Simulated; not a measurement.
**MnPt: the effect of functional**

The system is MnPt.

```xyz
2
Lattice="2.7918 0.0000 0.0000 0.0000 2.7918 0.0000 0.0000 0.0000 3.6105" Properties=species:S:1:pos:R:3 pbc="T T T"
Pt    1.3959    1.3959    1.8053
Mn    0.0000    0.0000    0.0000
```

The cell isn't the ideal one: volume scaled by 0.96.

Alike in all runs:

* Program: an electronic-structure code
* Task: single point
* Potentials or basis: all-electron LAPW, scalar-relativistic
* Cutoff: 274 eV (chosen from the basis error)
* Basis error allowed: 0.001 eV/atom
* k mesh: 9 × 9 × 7
* Occupations: fermi-dirac, width 0.05 eV
* Spin: collinear spin, ferromagnetic start
* Starting moments: [0.0, 4.0] μB

One run gave: pressure -5.3 GPa; moment 3.84 μB. Which functional did it use?
A. r2SCAN
B. PBEsol
C. LDA

C.

```csv
functional,pressure (GPa),moment (μB)
LDA,-5.3,3.84
PBEsol,2.7,3.99
r2SCAN,13.6,4.38
```

Wall-clock times with 2 atoms in the input: LDA single point, 27 s; PBEsol single point, 37 s; r2SCAN single point, 55 s. They ran on 2 threads of Arm Neoverse V1. The times give a sense of scale, and aren't a controlled comparison. The hosts were shared, and the program was a development build.
